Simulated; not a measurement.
## How much do the gradients of CdS with Pb replacing Cd depend on the method?

Cell: a supercell of CdS (wurtzite type, P6_3mc) built from a COD entry, with the ions relaxed around the defect (PBE).

Space group P3m1 (No. 156); a = 8.3000, c = 13.4740 Å, γ = 120.00°.

```csv
site,Wyckoff,site symmetry,x,y,z
Pb,1a,3m.,0.0000,0.0000,0.0127
Cd2,1a,3m.,0.0000,0.0000,0.4905
Cd3,3d,.m.,0.0036,0.5018,0.9973
Cd4,3d,.m.,0.9942,0.4971,0.5008
Cd9,3d,.m.,0.1719,0.8281,0.2554
Cd10,3d,.m.,0.1665,0.8335,0.7411
Cd15,1c,3m.,0.6667,0.3333,0.2451
Cd16,1c,3m.,0.6667,0.3333,0.7544
S17,1a,3m.,0.0000,0.0000,0.2234
S18,1a,3m.,0.0000,0.0000,0.6815
S19,3d,.m.,0.0018,0.5009,0.1858
S20,3d,.m.,0.9947,0.4974,0.6876
S25,3d,.m.,0.1699,0.8301,0.4428
S26,3d,.m.,0.1739,0.8261,0.9284
S31,1c,3m.,0.6667,0.3333,0.4332
S32,1c,3m.,0.6667,0.3333,0.9419
```

One atom of each set is listed.

First run. All values are calculated (DFT, PBE, plane waves and PAW, scalar-relativistic, 420 eV cutoff, Γ-centred 3×3×2 k-points, Fermi–Dirac smearing 0.01 eV), not measured.

```tsv
site	V_zz (10²¹ V/m²)	η
Pb	-4.27	0.00
Cd2	3.00	0.00
Cd3	-1.88	0.85
Cd4	0.49	0.98
Cd9	-2.51	0.28
Cd10	2.36	0.07
Cd15	0.55	0.00
Cd16	-0.81	0.00
S17	-6.41	0.00
S18	-1.05	0.00
S19	0.80	0.46
S20	-0.70	0.03
S25	-1.23	0.20
S26	-2.96	0.02
```

Second run. The same atoms and settings, except that the functional is r2SCAN and the cutoff is 500 eV.

Task: What does the second run give?

Result: 

```json
{"site": "Pb", "V_zz": "-3.78", "η": "0.00", "change of V_zz": "+0.49"}
{"site": "Cd2", "V_zz": "3.35", "η": "0.00", "change of V_zz": "+0.35"}
{"site": "Cd3", "V_zz": "-2.00", "η": "0.83", "change of V_zz": "-0.12"}
{"site": "Cd4", "V_zz": "-0.54", "η": "0.94", "change of V_zz": "–"}
{"site": "Cd9", "V_zz": "-2.67", "η": "0.31", "change of V_zz": "-0.16"}
{"site": "Cd10", "V_zz": "2.55", "η": "0.06", "change of V_zz": "+0.19"}
{"site": "Cd15", "V_zz": "0.60", "η": "0.00", "change of V_zz": "+0.05"}
{"site": "Cd16", "V_zz": "-0.82", "η": "0.00", "change of V_zz": "-0.01"}
{"site": "S17", "V_zz": "-6.16", "η": "0.00", "change of V_zz": "+0.25"}
{"site": "S18", "V_zz": "-0.97", "η": "0.00", "change of V_zz": "+0.08"}
{"site": "S19", "V_zz": "0.72", "η": "0.40", "change of V_zz": "-0.08"}
{"site": "S20", "V_zz": "-0.66", "η": "0.07", "change of V_zz": "+0.04"}
{"site": "S25", "V_zz": "-1.25", "η": "0.18", "change of V_zz": "-0.02"}
{"site": "S26", "V_zz": "-2.60", "η": "0.02", "change of V_zz": "+0.36"}
```

The largest change of V_zz along a kept axis is on Pb, from -4.27 to -3.78. In per cent, |V_zz| changes by -11 on Pb, +2 to +12 on Cd, -12 to +2 on S (all sites that start above 0.5). On Cd4 the largest principal value lies along another axis in the second run, so the two V_zz can't be compared directly. The table leaves out 2 of the 16 sites, with |V_zz| up to 0.33; their tensors move by 0.04 at most along any direction. The statements above cover all sites.

The defect repeats with the cell of 32 atoms, so it feels its images: sites between two images don't show the values beside a lone defect, and zeros or small values of η there can come from the images' arrangement. Cd and S carry a gradient in the pure host already, so the values there aren't the defect's effect alone. The relaxation keeps the site symmetry 3m of the start, so the impurity can move only along its axis; a start off the site could end lower. Spin–orbit coupling is left out, which by the program's warning shifts gradients at and beside heavy atoms such as Pb by some per cent, and by up to a factor of two.
For the first run: With a gap of 0.8 eV on this mesh, small gradients can still move by 0.1 × 10²¹ V/m² or more as the k-mesh gets denser.

Time and hardware: of two timed runs behind this (inputs of 32 atoms), the shorter took 2.1 min of wall time and the longer 5.8 min, on 4 threads of Arm Neoverse V1. Launch command: `dft run input.yaml --threads 4 --pin off --max-ram 8192MiB --backend cpu --events-out ev --progress --plain --runs-dir out`. The machines were shared with other jobs. The program was a development build.
